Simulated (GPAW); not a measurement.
Input of a GPAW 26.7.0 run:

Contents of run.py:

```python
from ase import Atoms
from ase.eos import EquationOfState
from ase.io import Trajectory
from ase.units import GPa
from gpaw import GPAW, PW

atoms = Atoms(['Si', 'Si', 'Si', 'Si', 'O', 'O', 'O', 'O', 'O', 'O', 'O', 'O'],
              cell=[[4.982, 0.0, 0.0],
                    [0.0, 4.982, 0.0],
                    [0.0, 0.0, 6.963]],
              scaled_positions=[[0.79897, 0.20103, 0.75],
                                [0.70103, 0.70103, 0.5],
                                [0.20103, 0.79897, 0.25],
                                [0.29897, 0.29897, 0.0],
                                [0.10347, 0.23989, 0.82187],
                                [0.26011, 0.60347, 0.07187],
                                [0.89653, 0.76011, 0.32187],
                                [0.73989, 0.39653, 0.57187],
                                [0.60347, 0.26011, 0.92813],
                                [0.76011, 0.89653, 0.67813],
                                [0.39653, 0.73989, 0.42813],
                                [0.23989, 0.10347, 0.17813]],
              pbc=True)

traj = Trajectory('eos.traj', 'w')
volumes, energies = [], []
for x in [0.94, 0.96, 0.98, 1.0, 1.02, 1.04, 1.06]:
    a = atoms.copy()
    a.set_cell(atoms.cell * x**(1 / 3), scale_atoms=True)
    calc = GPAW(mode=PW(800),
                xc='LDA',
                kpts={'size': (4, 4, 3), 'gamma': True},
                occupations={'name': 'fermi-dirac', 'width': 0.05},
                nbands=56,
                convergence={'density': 1e-05, 'energy': 1e-05},
                maxiter=150,
                txt=f'eos-{x:.2f}.txt')
    a.calc = calc
    energies.append(a.get_potential_energy(force_consistent=True))
    volumes.append(a.get_volume())
    p = -a.get_stress()[:3].mean() / GPa
    calc.write(f'eos-{x:.2f}.gpw')
    traj.write(a)
    print(f'{x:.2f} {volumes[-1]:10.4f} A^3 {energies[-1]:14.6f} eV {p:9.3f} GPa', flush=True)

v0, e0, B = EquationOfState(volumes, energies, eos='birchmurnaghan').fit()
print(f'V0 = {v0:.4f} A^3, E0 = {e0:.6f} eV, B0 = {B / GPa:.2f} GPa')
```

Potentials or basis: the program's PAW data sets (release 1.2.1) made for this functional, pw.

Launch:

```sh
$ OMP_NUM_THREADS=1 python run.py
```

Question: Estimate the bulk modulus at fixed shape and positions.

Answer: 173 GPa.

Question: Estimate the pressure derivative of the bulk modulus.

Answer: 4.1.

Question: What does it give for the equilibrium volume?

Answer: 14.69 Å³/atom.

Energy against volume, from the lowest point:
```csv
volume (Å³/atom),energy (meV/atom)
13.538,56.55
13.826,30.76
14.114,13.26
14.402,3.25
14.690,0.00
14.978,2.87
15.266,11.26
```

Caveat: the cell was scaled at fixed shape and fractional positions, which overstates the stiffness of a crystal with free parameters, most of all of layers and chains; the cell was measured hot, at 340 K.

Run time: the LDA equation of state behind this (12 atoms in its input) took 18 min (wall time) on one thread of Intel Xeon Platinum 8488C (Sapphire Rapids). The host was shared, so the time is rough.
